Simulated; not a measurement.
**Sr2HN: the effect of exact exchange**

Crystal: Sr2HN.

```
Sr N H
1.0
     1.90675    1.10086    6.30226
    -1.90675    1.10086    6.30226
     0.00000   -2.20172    6.30226
Sr N H
2 1 1
Cartesian
  0.0000 0.0000 4.5139
  0.0000 0.0000 14.3929
  0.0000 0.0000 9.4534
  0.0000 0.0000 0.0000
```

The cell comes from a database or a generator and needn't be the stable form of this composition.

Alike in all runs:

| Item | Value |
| --- | --- |
| Program | unnamed code |
| Task | single point |
| Functional | HSE06 form with a typed share of exact exchange |
| Potentials or basis | built-in PAW |
| Cutoff | 420 eV (not typed: the program's choice for these potentials) |
| k mesh | 4 × 4 × 4 |
| Occupations | fermi-dirac, width 0.05 eV |
| Spin | no spin polarisation |

Question: One run gave: gap on the mesh 3.70 eV; pressure -1.6 GPa; largest force 0.38 eV/Å. Which exact exchange did it use?
A. 0.5
B. 0.1
C. 0.4
D. 0.05
E. 0.3

Answer: A.

```csv
exact exchange,gap on the mesh (eV),pressure (GPa),largest force (eV/Å)
0.05,1.99,0.2,0.03
0.1,2.17,0.0,0.07
0.15,2.34,-0.2,0.11
0.2,2.53,-0.4,0.15
0.25,2.71,-0.6,0.19
0.3,2.90,-0.8,0.23
0.4,3.29,-1.2,0.31
0.5,3.70,-1.6,0.38
```

Caveats: all runs use coarse meshes; the PAW data sets come from PBE, with cores solved anew for the run's functional, which leaves a small shift of forces and pressure; the thresholds are loose for stress.

A k mesh can miss the band edges.

Run times: 8 timed runs behind this (inputs of 4 atoms) took 34 to 50 s of wall time each (median 39 s), on 2 threads of Intel Xeon at 2.7 GHz. Launch command: `dft run input.yaml --threads 2 --pin off --max-ram 5632MiB --backend cpu --events-out ev --progress --plain --runs-dir out`. The hosts were shared, so the times are rough. The program was a development build.
